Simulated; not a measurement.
Relaxed structure of WCl6 on the (100) surface of Al, one molecule per 71.4 Å² (the molecule's atoms stand last):

```xyz
43
Lattice="8.4486 0.0000 0.0000 0.0000 8.4486 0.0000 0.0000 0.0000 27.2558" Properties=species:S:1:pos:R:3 pbc="T T T"
Al    1.4081    1.4081    8.0000
Al    1.4081    4.2243    8.0000
Al    1.4081    7.0405    8.0000
Al    4.2243    1.4081    8.0000
Al    4.2243    4.2243    8.0000
Al    4.2243    7.0405    8.0000
Al    7.0405    1.4081    8.0000
Al    7.0405    4.2243    8.0000
Al    7.0405    7.0405    8.0000
Al    2.8162    2.8162    9.9914
Al    2.8162    5.6324    9.9914
Al    2.8162    0.0000    9.9914
Al    5.6324    2.8162    9.9914
Al    5.6324    5.6324    9.9914
Al    5.6324    0.0000    9.9914
Al    0.0000    2.8162    9.9914
Al    0.0000    5.6324    9.9914
Al    0.0000    0.0000    9.9914
Al    4.2526    4.2244   12.2020
Al    4.2615    7.0292   12.2813
Al    4.2456    1.3880   12.1751
Al    7.0638    4.2102   12.1869
Al    7.0617    7.0253   12.2110
Al    7.0537    1.3811   12.1877
Al    1.4391    4.2213   12.1773
Al    1.4517    7.0308   12.1926
Al    1.4226    1.4025   12.1628
Al    5.7087    5.5712   14.3395
Al    5.6303   -0.0462   14.4556
Al    5.6556    2.7483   14.2253
Al    0.0781    5.6136   14.2337
Al    0.0070   -0.0228   14.2693
Al    0.0116    2.8070   14.2710
Al    2.8753    5.6421   14.3940
Al    2.7969    0.0660   14.2270
Al    2.8461    2.8444   14.2707
W     4.6500    6.6282   18.3034
Cl    2.7912    6.3873   16.7838
Cl    6.5138    6.9323   19.5881
Cl    5.9142    5.2709   16.7730
Cl    3.3862    8.0623   19.5653
Cl    3.9760    4.7535   19.4136
Cl    5.3236    8.5019   16.8980
```

The calculation used DFT PBE+D3(BJ), scalar-relativistic, plane waves, PAW. Settings: cutoff 420 eV, Γ-centred mesh 3×3×1 on the computed 43-atom cell, Gaussian smearing of 0.10 eV; no spin polarisation. A dipole correction removes the field between periodic images along c.

The slab and the molecular layer are also computed alone at these places.

Question: How does the adsorption energy per molecule split into interaction and deformation?

Answer: E_ads = -1.794 eV: interaction of the rigid parts -2.102 eV, deformation of the slab +0.076 eV, deformation of the molecule with its lateral interactions +0.231 eV.

Question: How much charge moves across the plane at z = 15.61 Å, midway between slab and molecule?

Answer: About 0.20 electrons a cell move up to the molecule; half the integral of |Δρ| is 1.14 e.

Question: How does the density difference (whole less rigid parts, positive where electrons gather), summed over the plane, run along c?

Answer:
```
z (Å)  Δρ (e/Å)
 6.10     0.001
 6.39    -0.002
 6.53    -0.004
 6.81    -0.011
 6.96    -0.014
 7.24    -0.018
 7.52    -0.012
 7.67    -0.004
 7.95     0.021
 8.23     0.038
 8.38     0.037
 8.66     0.012
 8.80    -0.006
 9.09    -0.036
 9.37    -0.042
 9.51    -0.031
 9.80     0.009
10.08     0.043
10.22     0.048
10.50     0.026
10.65     0.003
10.93    -0.040
11.21    -0.051
11.36    -0.039
11.64     0.019
11.92     0.079
12.07     0.090
12.35     0.054
12.49     0.009
12.78    -0.099
13.06    -0.147
13.20    -0.125
13.49     0.001
13.77     0.174
13.91     0.237
14.20     0.234
14.34     0.157
14.62    -0.122
14.91    -0.403
15.05    -0.456
15.33    -0.338
15.62    -0.058
15.76     0.064
16.04     0.133
16.18     0.065
16.47    -0.047
16.75     0.063
16.89     0.077
17.18    -0.070
17.46    -0.225
17.60    -0.244
17.89    -0.142
18.03     0.004
18.31     0.267
18.60     0.169
18.74     0.137
19.02     0.169
19.31     0.115
19.45     0.075
19.73     0.028
19.87     0.031
20.16     0.042
20.44     0.035
20.58     0.029
20.87     0.018
21.15     0.010
21.29     0.007
21.58     0.004
21.72     0.003
22.00     0.002
```

Wall time of the runs, where recorded: PBE+D3(BJ) cell relaxation, 2.6 s on 2 threads; PBE+D3(BJ) single point (3 runs, 7 to 43 atoms), 11 to 47 s each on 4 threads; PBE+D3(BJ) relaxation (5 runs, 7 to 43 atoms), 20 s to 17 min each on 4 threads. They ran on various Arm Neoverse and Intel Xeon processors. Launch command of the longest: `dft run input.yaml --threads 4 --pin off --max-ram 10240MiB --backend cpu --events-out ev --progress --plain --runs-dir out`. The times give a sense of scale, and aren't a controlled comparison. The hosts were shared, so the times are rough. The program was a development build.
